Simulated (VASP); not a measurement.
The system is CaSb2.

```
Ca Sb
1.0
     4.69673    0.00000    0.00000
     0.00000    4.27080    0.00000
    -2.02930    0.00000    8.76930
Ca Sb
2 4
Direct
  0.40929 0.25000 0.28778
  0.59071 0.75000 0.71222
  0.80039 0.25000 0.01947
  0.19961 0.75000 0.98053
  0.04999 0.25000 0.61697
  0.95001 0.75000 0.38303
```

The cell is a database's computed one.

| Property | Result |
| --- | --- |
| Program | VASP 6.6.1 |
| Task | relaxation of cell and atoms |
| Functional | LDA |
| Potentials or basis | VASP PAW LDA potentials, release 64 (Ca_sv, Sb) |
| Cutoff | 600 eV |
| k mesh | 8 × 8 × 4 |
| Occupations | gaussian, width 0.03 eV |
| Spin | no spin polarisation |

At the start: pressure -3.3 GPa; volume 29.32 Å³/atom.

Task: How do energy, volume and symmetry change on relaxing?

Result: Over 18 steps the energy falls by 43.8 meV/atom and the volume is 26.30 Å³/atom (-10.3 %); space group Cmcm (No. 63, to 0.05 Å).

The path:
| step | energy change (eV) | largest force (eV/Å) | pressure (GPa) | volume (Å³) |
| --- | --- | --- | --- | --- |
| 1 | 0.0000 | 0.1984 | -3.27 | 175.90 |
| 2 | -0.1380 | 0.6139 | 0.79 | 161.13 |
| 3 | -0.1415 | 0.5551 | 0.17 | 162.99 |
| 4 | -0.1836 | 0.3809 | 0.19 | 161.36 |
| 5 | -0.2196 | 0.2533 | 0.51 | 158.14 |
| 6 | -0.2207 | 0.2571 | 0.63 | 157.46 |
| 7 | -0.2400 | 0.1491 | -0.53 | 160.12 |
| 8 | -0.2402 | 0.1390 | -0.63 | 160.38 |
| 9 | -0.2546 | 0.0626 | -0.14 | 158.65 |
| 10 | -0.2555 | 0.0560 | 0.04 | 158.07 |
| 11 | -0.2575 | 0.0419 | 0.02 | 158.03 |
| 12 | -0.2586 | 0.0467 | -0.01 | 157.97 |
| 13 | -0.2597 | 0.0414 | 0.00 | 157.88 |
| 14 | -0.2598 | 0.0456 | 0.00 | 157.84 |
| 15 | -0.2608 | 0.0307 | 0.01 | 157.79 |
| 16 | -0.2617 | 0.0521 | 0.02 | 157.67 |
| 17 | -0.2625 | 0.0242 | 0.02 | 157.76 |
| 18 | -0.2626 | 0.0085 | 0.02 | 157.81 |

Final structure:
```xyz
6
Lattice="4.5422 0.0000 -0.0896 0.0000 4.2024 0.0000 -2.1263 0.0000 8.3097" Properties=species:S:1:pos:R:3 pbc="T T T"
Ca    1.1744    1.0506    2.4073
Ca    1.2414    3.1518    5.8127
Sb    3.4042    1.0506    0.0322
Sb   -0.9884    3.1518    8.1879
Sb   -1.0400    1.0506    5.1904
Sb    3.4559    3.1518    3.0296
```

The LDA cell relaxation behind this (6 atoms in its input) took 26 min of wall time on 2 MPI ranks of Intel Xeon Platinum 8488C (Sapphire Rapids). Command: `mpirun -np 2 vasp_std > vasp.out`. The host was shared with other jobs, which can slow a run.
